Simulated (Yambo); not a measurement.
TiSi: optical spectrum with PBEsol

Crystal: TiSi.

```
Ti Si
1.0
     3.89767    0.00000    0.00000
     0.00000    1.85365    2.19508
     0.00000   -1.85365    2.19508
Ti Si
1 1
Direct
  0.00000 0.04484 0.04484
  0.50000 0.55666 0.55666
```

The cell comes from a database or a generator and needn't be the stable form of this composition.

The cell isn't the ideal one: cell stretched.

| Quantity | Value |
| --- | --- |
| Program | Yambo 5.3.0 |
| Task | optical spectrum |
| Functional | PBEsol |
| Potentials or basis | PseudoDojo 0.4.1 SR PBEsol standard |
| Cutoff | 1143 eV |
| Density cutoff | 4572 eV |
| k mesh | 4 × 4 × 4 |
| Occupations | fermi-dirac, width 0.05 eV |
| Spin | no spin polarisation |
| k mesh of the self-consistent run | 8 × 10 × 10 |
| Direction of the field or of q to 0 | x |
| Broadening | 0.1 eV |
| Kernel | Hartree (RPA with local fields) |
| Top of the energy range | 20 eV |
| Energy points | 200 |
| Correction of the levels | none |
| Bands in the response | 33 |
| Cutoff of the response matrix | 3 Ry |

| Quantity | Value |
| --- | --- |
| Band gap on the k mesh, mean-field level | none (metal or under the smearing width) |

Dielectric function (along the field direction of the input):
| energy (eV) | real part | imaginary part |
| --- | --- | --- |
| 0.30 | 6.40 | 75.25 |
| 1.31 | 26.07 | 51.25 |
| 2.31 | 4.08 | 30.10 |
| 3.32 | 1.25 | 14.02 |
| 4.42 | -3.50 | 19.61 |
| 5.43 | 0.60 | 11.06 |
| 6.43 | -6.31 | 3.18 |
| 7.54 | -2.10 | 9.96 |
| 8.54 | -4.23 | 7.01 |
| 9.55 | -3.28 | 0.94 |
| 10.65 | -1.98 | 0.99 |
| 11.66 | -1.15 | 1.23 |
| 12.66 | -1.28 | 0.57 |
| 13.77 | -0.87 | 0.50 |
| 14.77 | -1.02 | 0.80 |
| 15.78 | -0.47 | 0.10 |
| 16.88 | -0.17 | 0.11 |
| 17.89 | 0.07 | 0.16 |
| 18.89 | 0.11 | 0.12 |
| 20.00 | 0.25 | 0.10 |

Wall time 52 s on 1 thread of AMD EPYC 7R13 Processor (Zen 3), on a shared host.

Caveat: the k mesh is coarse (spacing up to 0.55 Å⁻¹), so the values aren't converged; the intraband (Drude) term of the metal is left out; the ground state has no gap, which makes the many-body step unreliable; spectra need much finer meshes, so this one isn't converged; these spectra lack excitons.
